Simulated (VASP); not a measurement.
Here is a VASP 6.6.1 calculation.

INCAR

```
SYSTEM = HfB
PREC = Accurate
ENCUT = 520
EDIFF = 1E-7
ISMEAR = 0
SIGMA = 0.05
LREAL = .False.
LASPH = .True.
NELM = 80
ALGO = Normal
ISIF = 2
LWAVE = .False.
LCHARG = .False.
GGA = PS
IBRION = 2
NSW = 60
EDIFFG = -0.01
```

Contents of KPOINTS:

```
regular mesh
0
Gamma
  10 10 10
  0 0 0
```

File POSCAR:

```
HfB
1.0
    0.0000000000      2.3100000000      2.3100000000
    2.3100000000      0.0000000000      2.3100000000
    2.3100000000      2.3100000000      0.0000000000
Hf B
1 1
Direct
    0.4930353800      0.4416160100      0.5768039400
    0.0069646200      0.0583839900      0.9231960600
```

Potentials or basis: VASP PAW PBE potentials, release 64 (Hf_pv, B).

Run with:

```sh
$ cat potpaw_PBE.64/Hf_pv/POTCAR potpaw_PBE.64/B/POTCAR > POTCAR
$ mpirun -np 1 vasp_std > vasp.out
```

(1) Estimate the band gap on the k mesh.

(2) Estimate the energy gained by relaxing.

Answers

(1) none (metal or under the smearing width).

(2) 613.2 meV/atom.

Cost: the PBEsol relaxation behind this (2 atoms in its input) took 2.3 min of wall time on one MPI rank of Intel Xeon Platinum 8488C (Sapphire Rapids). The host was shared with other jobs.
